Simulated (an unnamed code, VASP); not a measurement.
**Cross-check of MnSe between VASP and the unnamed code**

One calculation is typed for both programs; each brings its own data sets. How far apart do they land? The cell is taken from a series of runs on this material, whose earlier steps may have relaxed, scaled, displaced or heated it; both programs get it as it stands.

Main program and level: unnamed code; plane waves, with VASP 6.6.1 beside it; BLYP with D3(BJ).

**1. The starting structure**

The structure is cubic, space group F-43m (No. 216). Conventional cell: a = 5.782 Å, b = 5.782 Å, c = 5.782 Å, α = 90.00°, β = 90.00°, γ = 90.00°. Mn has 4 Se at 2.50 Å nearest. Nearest to Se lie 4 Mn at 2.50 Å. Farther neighbours and most contacts between anions are not listed.

As a file:

```cif
data_structure
_symmetry_space_group_name_H-M 'F-43m'
_symmetry_Int_Tables_number 216
_cell_length_a 5.7817
_cell_length_b 5.7817
_cell_length_c 5.7817
_cell_angle_alpha 90.000
_cell_angle_beta 90.000
_cell_angle_gamma 90.000
_cell_volume 193.27
loop_
_atom_site_label
_atom_site_type_symbol
_atom_site_symmetry_multiplicity
_atom_site_Wyckoff_symbol
_atom_site_fract_x
_atom_site_fract_y
_atom_site_fract_z
_atom_site_occupancy
Mn1 Mn 4 a 0.00000 0.00000 0.00000 1
Se1 Se 4 d 0.25000 0.25000 0.75000 1
```

**2. VASP: single point, BLYP with D3(BJ)**

With cell and atoms fixed, the geometry can't cause a difference; cores, projectors, grids and the points listed under the comparison can.

Lines of VASP's logs that name or quote its potential files are left out.

Input file INCAR:

```
PREC = Accurate ; ENCUT = 520
EDIFF = 1E-6 ; ISMEAR = 0
SIGMA = 0.1 ; LREAL = F
LASPH = T ; NELM = 150
ALGO = Normal ; ISIF = 2
LWAVE = F ; LCHARG = F
ISPIN = 2 ; MAGMOM = 4 0
LORBIT = 11 ; LMAXMIX = 4
GGA = B5 ; ALDAX = 1.0
AGGAX = 1.0 ; AGGAC = 1.0
ALDAC = 0.0 ; IVDW = 12
VDW_S6 = 1.0 ; VDW_S8 = 2.6996
VDW_A1 = 0.4298 ; VDW_A2 = 4.2359
NBANDS = 20
```

Input file POSCAR:

```
MnSe
1.0
    0.0000000000      2.8908462974      2.8908462974
    2.8908462974      0.0000000000      2.8908462974
    2.8908462974      2.8908462974      0.0000000000
Mn Se
1 1
Direct
    0.0000000000      0.0000000000      0.0000000000
    0.2500000000      0.2500000000      0.2500000000
```

Input file KPOINTS:

```
regular mesh
0
Gamma
  10 10 10
```

Potentials, in the order of the species: Mn_pv and Se (PBE family, release 64).

Started as:

```console
> mpirun -np 1 vasp_std > vasp.out
```

Numbers of over 12 decimals in the logs are rounded to 6 here.

The program printed:

```text
[banner, memory and clock lines left out]
POSCAR found type information on POSCAR MnSe
 POSCAR found :  2 types and       2 ions
|                                                                             |
|                                                                             |
|     You enforced a specific xc type in the INCAR file but a different       |
|     [... a line on the potential file left out ...]
|     I HOPE YOU KNOW WHAT YOU ARE DOING!                                     |
|                                                                             |

 LDA part: xc-table for (Slater(with rela. corr.)+VWN5), standard interpolation
 POSCAR, INCAR and KPOINTS ok, starting setup
 FFT: planning ... GRIDC
 FFT: planning ... GRID_SOFT
 FFT: planning ... GRID
 WAVECAR not read
 entering main loop
N       E                     dE             d eps       ncg     rms          rms(c)
DAV:   1     0.148366119893E+03    0.14837E+03   -0.10001E+04  3856   0.907E+02
DAV:   2    -0.494779533013E+01   -0.15331E+03   -0.14490E+03  3900   0.264E+02
DAV:   3    -0.125966304517E+02   -0.76488E+01   -0.75711E+01  4384   0.651E+01
DAV:   4    -0.126861225951E+02   -0.89492E-01   -0.89457E-01  4248   0.717E+00
DAV:   5    -0.126874490717E+02   -0.13265E-02   -0.13265E-02  4224   0.896E-01    0.934E+00
DAV:   6    -0.118355623831E+02    0.85189E+00   -0.48066E+00  4172   0.259E+01    0.879E+00
DAV:   7    -0.117518604385E+02    0.83702E-01   -0.77366E-01  4156   0.115E+01    0.500E+00
DAV:   8    -0.117477826783E+02    0.40778E-02   -0.25366E-02  4200   0.129E+00    0.261E+00
DAV:   9    -0.117442908636E+02    0.34918E-02   -0.18407E-02  3984   0.111E+00    0.452E-01
DAV:  10    -0.117442089049E+02    0.81959E-04   -0.53389E-03  3952   0.792E-01    0.284E-01
DAV:  11    -0.117448035006E+02   -0.59460E-03   -0.86970E-04  4232   0.188E-01    0.163E-01
DAV:  12    -0.117449843623E+02   -0.18086E-03   -0.17574E-04  4004   0.161E-01    0.512E-02
DAV:  13    -0.117449925010E+02   -0.81386E-05   -0.34644E-05  4208   0.630E-02    0.353E-02
DAV:  14    -0.117450020835E+02   -0.95825E-05   -0.14403E-05  3968   0.329E-02    0.879E-03
DAV:  15    -0.117450022382E+02   -0.15472E-06   -0.16908E-06  4252   0.735E-03
   1 F= -.13344300E+02 E0= -.13340171E+02  d E =-.825807E-02  mag=     4.7577
```

From OUTCAR (step 2):

```text
 ion  position               nearest neighbor table
   1  0.000  0.000  0.000-   2 2.50   2 2.50   2 2.50   2 2.50
   2  0.250  0.250  0.250-   1 2.50   1 2.50   1 2.50   1 2.50

The overall configuration has the point symmetry T_d .

----------------------------------------------------------------------------------------

  volume of cell :      48.3176

  direct lattice vectors                    reciprocal lattice vectors
     0.000000000  2.890846297  2.890846297    -0.172959732  0.172959732  0.172959732
     2.890846297  0.000000000  2.890846297     0.172959732 -0.172959732  0.172959732
     2.890846297  2.890846297  0.000000000     0.172959732  0.172959732 -0.172959732

 Following reciprocal coordinates:
            Coordinates               Weight
  0.000000  0.000000  0.000000      1.000000
  0.100000  0.000000  0.000000      8.000000
  0.200000  0.000000  0.000000      8.000000
  0.300000  0.000000  0.000000      8.000000
  0.400000  0.000000  0.000000      8.000000
[...]
9       4.9114      0.00000
     10       6.2097      0.00000
     11       6.6055      0.00000
     12       7.0780      0.00000
     13       7.4462      0.00000
     14      10.6541      0.00000
     15      11.1568      0.00000
     16      11.3541      0.00000
     17      14.4985      0.00000
     18      15.1068      0.00000
     19      16.7410      0.00000
     20      17.3125      0.00000

 k-point    16 :       0.2000    0.2000    0.0000
  band No.  band energies     occupation
      1     -41.8532      1.00000
      2     -41.8525      1.00000
      3     -41.8525      1.00000
      4      -9.2396      1.00000
      5       0.4037      1.00000
      6       1.2262      1.00000
      7       1.2262      1.00000
      8       4.5972      0.00000
      9       5.0142      0.00000
     10       6.2890      0.00000
     11       6.3637      0.00000
     12       6.3637      0.00000
     13       8.0012      0.00000
     14       9.9039      0.00000
     15      12.1760      0.00000
     16      12.1760      0.00000
     17      12.9911      0.00000
     18      16.1731      0.00000
     19      18.3622      0.00000
     20      18.4020      0.00000

 k-point    17 :       0.3000    0.2000    0.0000
  band No.  band energies     occupation
      1     -41.8540      1.00000
      2     -41.8527      1.00000
      3     -41.8527      1.00000
      4      -9.1020      1.00000
      5       0.0573      1.00000
      6       1.1866      1.00000
      7       1.2281      1.00000
      8       4.5140      0.00003
      9       5.0559      0.00000
     10       5.7521      0.00000
     11       6.0853      0.00000
     12       6.2763      0.00000
     13       8.4398      0.00000
     14      10.0004      0.00000
     15      11.9285      0.00000
     16      12.6301      0.00000
     17      13.6225      0.00000
     18      16.2553      0.00000
     19      17.8112      0.00000
     20      19.5827      0.00000

 k-point    18 :       0.4000    0.2000    0.0000
  band No.  band energies     occupation
      1     -41.8547      1.00000
      2     -41.8529      1.00000
      3     -41.8528      1.00000
      4      -8.9488      1.00000
      5      -0.2560      1.00000
      6       1.0490      1.00000
      7       1.2494      1.00000
      8       4.5358      0.00001
      9       5.0794      0.00000
     10       5.1702      0.00000
     11       5.8855      0.00000
     12       6.1078      0.00000
     13       8.9020      0.00000
     14      10.4596      0.00000
     15      11.6402      0.00000
     16      12.6820      0.00000
     17      14.7370      0.00000
     18      16.8842      0.00000
     19      17.5424      0.00000
     20      19.6244      0.00000

 [... further k-points ...]

------------------------ aborting loop because EDIFF is reached ----------------------------------------

 Edisp (eV)   -1.59930

 E8    (eV) :    -1.1737

  FORCE on cell =-STRESS in cart. coord.  units (eV):
  Direction    XX          YY          ZZ          XY          YZ          ZX
  --------------------------------------------------------------------------------------
  augment    95.12409    95.12409    95.12409    -0.00002    -0.00002    -0.00002
  -------------------------------------------------------------------------------------
  Total       0.03442     0.03442     0.03442     0.00000     0.00000    -0.00000
  in kB       1.14137     1.14137     1.14137     0.00000     0.00000    -0.00000
  external pressure =        1.14 kB  Pullay stress =        0.00 kB

 VOLUME and BASIS-vectors are now :
 -----------------------------------------------------------------------------
  energy-cutoff  :      520.00
  volume of cell :       48.32
      direct lattice vectors                 reciprocal lattice vectors
     0.000000000  2.890846297  2.890846297    -0.172959732  0.172959732  0.172959732
     2.890846297  0.000000000  2.890846297     0.172959732 -0.172959732  0.172959732
     2.890846297  2.890846297  0.000000000     0.172959732  0.172959732 -0.172959732

 POSITION                                       TOTAL-FORCE (eV/Angst)
 -----------------------------------------------------------------------------------
      0.00000      0.00000      0.00000        -0.000000     -0.000000     -0.000000
      1.44542      1.44542      1.44542         0.000000      0.000000      0.000000
 -----------------------------------------------------------------------------------
    total drift:                                0.000001      0.000001      0.000001

  FREE ENERGIE OF THE ION-ELECTRON SYSTEM (eV)
  ---------------------------------------------------
  free  energy   TOTEN  =       -13.3443002451 eV

  energy  without entropy=      -13.3360421781  energy(sigma->0) =      -13.34017121

 total charge
# of ion       s       p       d       tot
------------------------------------------
    1        0.273   6.211   4.959  11.444
    2        1.447   2.475   0.034   3.956
--------------------------------------------------
tot          1.720   8.686   4.993  15.399

 magnetization (x)
# of ion       s       p       d       tot
------------------------------------------
    1        0.045   0.060   4.095   4.199
    2        0.014   0.072   0.021   0.107
--------------------------------------------------
tot          0.059   0.132   4.115   4.306

[... 6 further parts left out ...]
```

The cell holds one magnetic atom, so no antiferromagnetic order fits into it.

**3. The unnamed code: single point, BLYP with D3(BJ)**

The unnamed code runs on its default PAW (the set named soft_2) files.

The same cell, functional (in two slightly different forms), mesh and smearing now go to the unnamed code, which takes its cutoff from its data sets.

Input file input.yaml:

```yaml
crystal:
  lattice:
    - [0.0, 2.8908462974, 2.8908462974]
    - [2.8908462974, 0.0, 2.8908462974]
    - [2.8908462974, 2.8908462974, 0.0]
  atoms:
    - { symbol: Mn, position: [0.0, 0.0, 0.0], spin: 4.0 }
    - { symbol: Se, position: [0.25, 0.25, 0.25] }
kpoints:
  mp_grid: { grid: [8, 8, 8] }
hamiltonian:
  xc: blyp
  dispersion: d3bj
scf:
  occupations: { method: gaussian, width: 0.1 }
output:
  forces: true
  eigenvalues: true
  stress: true
magnetization:
  spin_polarized: true
```

Started as:

```console
> dft run input.yaml --threads 4 --pin off --max-ram 8192MiB --backend cpu --events-out ev --progress --plain --runs-dir out
```

The program printed:

```text
Engine: dft, x86_64-unknown-linux-gnu
Pseudopotentials: kind: paw
Pseudopotential: Mn, paw, valence charge 15, recommended cutoff 420 eV (normal), Mn.paw
Pseudopotential: Se, paw, valence charge 16, recommended cutoff 420 eV (normal), Se.paw
Functional definition: BLYP
  parameter beta = 0.0042
  parameter a = 0.04918
  parameter b = 0.132
  parameter c = 0.2533
  parameter d = 0.349
  exchange = b88_x(beta = beta)
  correlation = lyp_c(a = a, b = b, c = c, d = d)
Crystal: 2 atoms, lattice volume = 48.318 Å³
Basis set: ecut = 420 eV, 941 PW (Γ), exchange–correlation on 60×60×60 points (8 copies of the dense FFT grid, shifted against one another)
Bands: 22, of which v1, the nominal top of the filled ones, is band 16 counted from 1 (15 counted from 0)
Symmetry: 24 space group operations
Space group: F-43m (ITA 216), of the structure as read, at distance tolerance 3.6e-5 Å
Magnetic group: BNS 216.74 (UNI 1576), of the structure as read, at distance tolerance 3.6e-5 Å
k-points: 29 of 512 (time reversal used)
Non-local potential: Mn, projectors of the file, l = 0: 3, l = 1: 2, l = 2: 3, l = 3: 1
Non-local potential: Se, projectors of the file, l = 0: 2, l = 1: 2, l = 2: 3, l = 3: 1
PAW form: soft (Blöchl's): semilocal exchange-correlation on the pseudo side does not see the compensation charge
PAW frozen core: Mn, regenerated for the run's functional, and the local potential with it (the file was generated under x = pbe(κ = 0.804, μ = 0.219515), c = pbe(β = 0.066725))
PAW frozen core: Se, regenerated for the run's functional, and the local potential with it (the file was generated under x = pbe(κ = 0.804, μ = 0.219515), c = pbe(β = 0.066725))
PAW one-centre angular grid: Mn, 590 points (default); XC on 64 Gauss nodes
PAW one-centre angular grid: Se, 590 points (default); XC on 64 Gauss nodes
Initial density: superposition of atomic densities (chi_scale 0.1, normalization cell, long waves kept (reshape's long-wave potential 0.00 eV rms))
Starting moments: Σ|m| = 4 μB on 1 of 2 sites
Initial wavefunctions: pseudopotential atomic-orbital guess
Functional: x = b88, c = lyp
SCF iter   1: F=—  HF=-9389.279216 eV  |F-HF|=—  |Δ(HF+E_count)|=         —  Δρ=8.55e-2 (↑8.55e-2 ↓5.33e-2)  dr2=9.79e0  dr2_m=1.65e-1  M=4.110 μB ∫|m|=4.111 μB  β_m=0.30  ethr=3.10e-3  ⟨swp⟩=5.0  Hψ=5101  notcnv=0
Mixer restart at iter 1: flushing history
preconditioner: auto → Kerker (q_TF=auto, 2.534 Å⁻¹)  [metal: Δε(μ)=0.033 eV  Ē_g=8.835 eV  σ=0.100 eV  W_gap=0.18  n_scr=14 (ndim 8)  ℏωp=19.3 eV  f_vac=0.028  D(μ)=3.08/eV (n_scr^D=26)]
spin=Collinear: Kerker preconditioning applied to the charge; magnetization (m = ρ↑ − ρ↓) channel mixes plain (no charge-response kernel on spin).
SCF iter   2: F=—  HF=-9388.996720 eV  |F-HF|=—  |Δ(HF+E_count)|=   2.82e-1  Δρ=4.34e-2 (↑4.34e-2 ↓1.77e-2)  dr2=1.98e0  dr2_m=1.64e-1  M=4.474 μB ∫|m|=4.477 μB  β_m=0.39  ethr=3.10e-3  ⟨swp⟩=3.0  Hψ=3127  notcnv=0  defer=72
SCF iter   3: F=—  HF=-9388.839886 eV  |F-HF|=—  |Δ(HF+E_count)|=   1.57e-1  Δρ=1.76e-2 (↑1.76e-2 ↓1.18e-2)  dr2=3.82e-1  dr2_m=4.31e-2  M=4.624 μB ∫|m|=4.628 μB  β_m=0.59  ethr=3.10e-3  ⟨swp⟩=2.3  Hψ=2049  notcnv=0  defer=79
SCF iter   4: F=—  HF=-9388.692255 eV  |F-HF|=—  |Δ(HF+E_count)|=   1.48e-1  Δρ=7.12e-3 (↑4.89e-3 ↓7.12e-3)  dr2=5.11e-2  dr2_m=2.20e-3  M=4.753 μB ∫|m|=4.757 μB  β_m=0.79  ethr=1.23e-3  ⟨swp⟩=2.7  Hψ=2060  notcnv=0  defer=83
SCF iter   5: F=—  HF=-9388.715641 eV  |F-HF|=—  |Δ(HF+E_count)|=         —  Δρ=3.66e-3 (↑1.67e-3 ↓3.66e-3)  dr2=1.38e-2  dr2_m=7.62e-4  M=4.787 μB ∫|m|=4.791 μB  β_m=0.79  ethr=1.65e-4  ⟨swp⟩=2.0  Hψ=1915  notcnv=0  defer=80
Mixer restart at iter 5: flushing history
SCF iter   6: F=—  HF=-9388.716977 eV  |F-HF|=—  |Δ(HF+E_count)|=   1.34e-3  Δρ=2.80e-3 (↑2.80e-3 ↓9.50e-4)  dr2=3.61e-3  dr2_m=1.01e-3  M=4.794 μB ∫|m|=4.799 μB  β_m=0.80  ethr=4.47e-5  ⟨swp⟩=2.0  Hψ=2265  notcnv=0  defer=80
SCF iter   7: F=—  HF=-9388.716400 eV  |F-HF|=—  |Δ(HF+E_count)|=   5.76e-4  Δρ=9.54e-4 (↑9.54e-4 ↓6.13e-4)  dr2=1.29e-3  dr2_m=3.14e-5  M=4.787 μB ∫|m|=4.791 μB  β_m=0.76  ethr=1.17e-5  ⟨swp⟩=2.0  Hψ=2206  notcnv=0  defer=80
SCF iter   8: F=—  HF=-9388.716633 eV  |F-HF|=—  |Δ(HF+E_count)|=   2.33e-4  Δρ=3.65e-4 (↑3.65e-4 ↓3.39e-4)  dr2=2.70e-4  dr2_m=2.10e-5  M=4.785 μB ∫|m|=4.789 μB  β_m=0.88  ethr=4.17e-6  ⟨swp⟩=2.0  Hψ=1524  notcnv=0  defer=80
SCF iter   9: F=—  HF=-9388.716833 eV  |F-HF|=—  |Δ(HF+E_count)|=   2.01e-4  Δρ=1.66e-4 (↑1.66e-4 ↓1.66e-4)  dr2=4.86e-5  dr2_m=2.74e-7  M=4.782 μB ∫|m|=4.786 μB  β_m=0.94  ethr=8.70e-7  ⟨swp⟩=2.0  Hψ=1562  notcnv=0  defer=80
SCF iter  10: F=—  HF=-9388.716859 eV  |F-HF|=—  |Δ(HF+E_count)|=   2.55e-5  Δρ=3.99e-5 (↑2.41e-5 ↓3.99e-5)  dr2=1.22e-6  dr2_m=1.20e-7  M=4.782 μB ∫|m|=4.786 μB  β_m=0.77  ethr=1.57e-7  ⟨swp⟩=2.0  Hψ=2045  notcnv=0  defer=80
SCF iter  11: F=—  HF=-9388.716859 eV  |F-HF|=—  |Δ(HF+E_count)|=   1.67e-7  Δρ=2.56e-5 (↑2.56e-5 ↓2.12e-5)  dr2=1.54e-7  dr2_m=1.98e-7  M=4.783 μB ∫|m|=4.786 μB  β_m=0.89  ethr=3.93e-9  ⟨swp⟩=2.0  Hψ=2140  notcnv=0  defer=80
SCF iter  12: F=—  HF=-9388.716860 eV  |F-HF|=—  |Δ(HF+E_count)|=   7.40e-7  Δρ=8.48e-6 (↑4.90e-6 ↓8.48e-6)  dr2=4.46e-8  dr2_m=1.32e-8  M=4.783 μB ∫|m|=4.787 μB  β_m=0.94  ethr=4.96e-10  ⟨swp⟩=2.0  Hψ=1656  notcnv=0  defer=80
SCF iter  13: F=-9388.716860 eV  HF=-9388.716860 eV  |F-HF|=1.22e-8  |Δ(HF+E_count)|=   5.68e-8  Δρ=4.45e-6 (↑1.66e-6 ↓4.45e-6)  dr2=1.81e-8  dr2_m=1.94e-9  M=4.783 μB ∫|m|=4.787 μB  ethr=1.44e-10  ⟨swp⟩=5.4  Hψ=5079  notcnv=0
SCF 1 converged in 13 iterations: F = -9388.716860 eV  dr2 = 1.81e-8
  greatest PAW one-centre occupation: 1.004 electrons in one spin orbital (limit 2), on the Mn atom at site 0 (counted from 0), in its partial waves of l = 1
SCF converged after 13 iterations
Magnetization: 4.7829 μB (17.8914 up, 13.1086 down)
Absolute magnetization: 4.7830 μB (∫|ρ↑−ρ↓|, with the PAW one-centre terms)
Spin contamination: 0.0260 ħ² per cell (⟨S²⟩ above its minimum at these occupations)
Per-site moments (μB) at R_I (Å): [(4.106408, 1.032713), (0.108211, 1.032713)]
Free energy (F): -9388.716860 eV
Harris-Foulkes:  -9388.716860 eV  (|F-HF|=1.22e-8)
Internal energy: -9388.708993 eV  (E = F + TS)
E sigma→0 (E₀):  -9388.712926 eV
Entropy (-TS):   -0.007867 eV (-3.934 meV/atom)
Fermi energy:    8.791622 eV
--- Per-component energies (eV) ---
  E_band       = -714.041932
  E_kinetic    = 420.259101
  E_local      = -5098.849894  (includes V_loc(G=0)·N_el)
  E_nonlocal   = -349.176765
  E_hartree    = 2318.108517
  E_xc         = -213.393715
  E_vxc        = -236.602026  (∫ρ·V_xc dr)
  E_paw        = -3238.747510  (= ΣΔE_a)
  E_vpaw       = -85.891410  (= ΣTr[D̂ρ^β])
  E_aug_tail   = -0.000592  (compensation charges beyond the density's cutoff)
  E_ewald      = -3225.582404
  E_disp       = -1.599469  (pairwise vdW)
  E_core_change = 0.273737  (= ΣΔE_core)
  E_smearing   = -0.007867  (= −TS)
  E_closure    = -0.000000  (closes the sum)
  Σ components = -9388.716860   (vs F -9388.716860, Δ=0.00e0)
--- Forces (eV/Å), atoms counted from 1 ---
  atom   1  Mn     0.00000000    -0.00000000     0.00000000
  atom   2  Se    -0.00000000    -0.00000000     0.00000000
  max |Σ_I F_I| component: 1.16e-16 eV/Å
--- Stress (GPa, compression-positive) ---
        0.078695      -0.000000      -0.000000
        0.000000       0.078695       0.000000
       -0.000000       0.000000       0.078695
  P = ⅓ Tr σ = 0.0787 GPa (0.787 kbar)
--- Band table (eV; the first three rows and the last of 58) ---
  k-point 0 ↑: bands = [... 12 lower, 4.3207, 5.8008, 5.8008, 9.3382, 9.3382, 9.3382, 9.8606, 14.6129, ... 2 higher]
  k-point 1 ↑: bands = [... 12 lower, 4.3551, 5.7946, 5.7946, 8.3613, 9.1735, 9.1735, 10.7485, 14.5346, ... 2 higher]
  k-point 2 ↑: bands = [... 12 lower, 4.4318, 5.8017, 5.8017, 7.2308, 8.8005, 8.8005, 11.4679, 14.8873, ... 2 higher]
  k-point 28 ↓: bands = [... 12 lower, 5.6051, 8.7315, 9.2585, 9.7515, 9.9651, 10.4930, 14.8288, 15.8437, ... 2 higher]
```

It took 1.5 s on 4 threads of Intel Xeon 6975P-C (Granite Rapids), shared host; peak memory 0.47 GiB.

**4. Differences**

Known differences besides the potentials themselves: the data sets hold 31 valence electrons in the unnamed code (on its default PAW (the set named soft_2) files) and 19 in VASP; the cutoff is 420 eV in the unnamed code and 520 eV in VASP; the unnamed code makes its cores anew for this functional, VASP keeps those of its PBE data sets; VASP's log shows a relativistic correction to its local exchange, the unnamed code's none; site moments are counted in spheres of each program's own size. Total energies have different zeros and are not compared.

Compared:

```csv
quantity,unnamed code,VASP,difference
pressure (GPa),0.08,0.11,-0.04
total moment (μB),4.78,4.76,+0.03
moment on Mn1 (μB),4.11,4.20,-0.09
moment on Se2 (μB),0.11,0.11,0.00
```

**5. Results**

| Item | Value |
| --- | --- |
| difference in total moment (single point, BLYP with D3(BJ)) | 0.025 μB |

In words: The difference in total moment is 0.025 μB (single point, BLYP with D3(BJ)). The data sets hold unlike numbers of valence electrons (31 in the unnamed code and 19 in VASP), so part of the differences may come from the potentials. Such differences can come from data sets, numerical settings and the points named under the comparisons, not from the functional's error against experiment.

[Lines on the potential files, build, host, timing and source positions are cut from VASP's logs without a mark.]

[Logs are printed without paths, hosts, clocks, repeated set-up lines and the standing remarks that a program may print on its own settings, such as how far it seeks lower states.]

[Hosts, paths, dates, database ids (printed as entryN), source tags and the programs' standing remarks are cut or masked in the printed files.]

[VASP runs that did not converge can be left out without a line of their own.]
